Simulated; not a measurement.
**RuPbO3: the effect of functional**

RuPbO3:

```
Pb Ru O
1.0
     4.00014    0.00000    0.00000
     0.00000    4.00014    0.00000
     0.00000    0.00000    4.00014
Pb Ru O
1 1 3
Direct
  0.50000 0.50000 0.50000
  0.00000 0.00000 0.00000
  0.50000 0.00000 0.00000
  0.00000 0.50000 0.00000
  0.00000 0.00000 0.50000
```

The cell comes from a database or a generator and needn't be the stable form of this composition.

Alike in all runs:

| Quantity | Value |
| --- | --- |
| Program | unnamed code |
| Task | band structure |
| Potentials or basis | built-in PAW |
| k mesh | 5 × 5 × 5 |
| Occupations | fermi-dirac, width 0.05 eV |
| Spin | no spin polarisation |

**Question.** One run gave: pressure -9.5 GPa. Which functional did it use?
A. BLYP
B. PBEsol
C. RPBE
D. r2SCAN
E. revPBE

**Answer.** B.

```tsv
functional	cutoff	pressure (GPa)
PBEsol	420 eV (not typed: the program's choice for these potentials)	-9.5
RPBE	420 eV (not typed: the program's choice for these potentials)	1.8
revPBE	420 eV (not typed: the program's choice for these potentials)	0.6
BLYP	420 eV (not typed: the program's choice for these potentials)	4.3
r2SCAN	500 eV (not typed: the program's choice for these potentials)	-7.4
```

Caveats: the PAW data sets come from PBE, with cores solved anew for the run's functional, which leaves a small shift of forces and pressure.

Runs at the PBE level aren't shown here.

Wall times with 5 atoms in the input: PBEsol band structure, 4 s; revPBE band structure, 4 s; RPBE band structure, 4 s; BLYP band structure, 5.9 s; r2SCAN band structure, 7 s. They ran on 2 threads of Arm Neoverse V1. The times give a sense of scale, and aren't a controlled comparison. The hosts were shared with other jobs. The program was a development build.
